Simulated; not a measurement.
Geometry optimisation: input, command and trajectory.

```yaml
crystal:
  lattice:
    - [4.2767711218, 0.0, 0.0]
    - [-2.1383855609, 3.6579534223, 0.0]
    - [0.0, 0.0, 6.8612744114]
  atoms:
    - { symbol: Mg, position: [0.0, 0.0, 0.5] }
    - { symbol: Mg, position: [0.0, 0.0, 0.0] }
    - { symbol: Te, position: [0.3333333333, 0.6666666667, 0.25] }
    - { symbol: Te, position: [0.6666666667, 0.3333333333, 0.75] }
basis:
  ecutwfc: 420
kpoints:
  mp_grid: { grid: [6, 6, 4] }
hamiltonian:
  xc: pbe
scf:
  occupations: { method: gaussian, width: 0.02 }
output:
  forces: true
  stress: true
  eigenvalues: true
relax:
  adjacent_minimum: "off"
  f_tol: 0.008
  max_steps: 40
  cell: { stress_tol: 0.015, fix: [a, angles] }
```

```bash
dft run input.yaml --threads 1 --pin off --max-ram 2560MiB --backend cpu --events-out ev --progress --plain --runs-dir out
```

These are results of an electronic-structure code, DFT PBE, scalar-relativistic, plane waves, PAW, not measurements.

Of 4 frames 3 are shown, positions in Å and forces in eV/Å; the SCF threshold varies from step to step. Steps run on the plane waves of an earlier cell, with a Pulay correction in the pressure. The basis is chosen afresh for the last frame, the zero of the energies, and at times for earlier ones too; energy and pressure step there, also at an unchanged geometry.

```xyz
4
Lattice="4.2768 0.0000 0.0000 -2.1384 3.6580 0.0000 0.0000 0.0000 6.8613" Properties=species:S:1:pos:R:3:forces:R:3 pbc="T T T" step=1 free_energy_over_end_meV_per_atom=0.02 pressure_GPa=-0.22
Mg    0.0000    0.0000    3.4306    0.0000    0.0000    0.0000
Mg    0.0000    0.0000    0.0000    0.0000    0.0000    0.0000
Te    0.0000    2.4386    1.7153    0.0000    0.0060    0.0000
Te    2.1384    1.2193    5.1460    0.0000   -0.0060    0.0000
4
Lattice="4.2768 0.0024 0.0000 -2.1363 3.6498 0.0000 0.0000 0.0000 6.8675" Properties=species:S:1:pos:R:3:forces:R:3 pbc="T T T" step=2 free_energy_over_end_meV_per_atom=0.00 pressure_GPa=-0.18
Mg    0.0000    0.0000    3.4337    0.0000    0.0000    0.0000
Mg    0.0000    0.0000    0.0000    0.0000    0.0000    0.0000
Te    0.0023    2.4377    1.7169   -0.0033   -0.0067    0.0000
Te    2.1381    1.2145    5.1506    0.0033    0.0067    0.0000
4
Lattice="4.2768 0.0017 0.0000 -2.1369 3.6521 0.0000 0.0000 0.0000 6.8661" Properties=species:S:1:pos:R:3:forces:R:3 pbc="T T T" step=4 free_energy_over_end_meV_per_atom=0.00 pressure_GPa=-0.19
Mg    0.0000    0.0000    3.4330    0.0000    0.0000    0.0000
Mg    0.0000    0.0000    0.0000    0.0000    0.0000    0.0000
Te    0.0013    2.4374    1.7165   -0.0009   -0.0012    0.0000
Te    2.1386    1.2164    5.1495    0.0009    0.0012    0.0000
```

It took 21 s on 1 thread of Intel(R) Xeon(R) 6975P-C (Granite Rapids) (shared host), peak memory 0.49 GiB.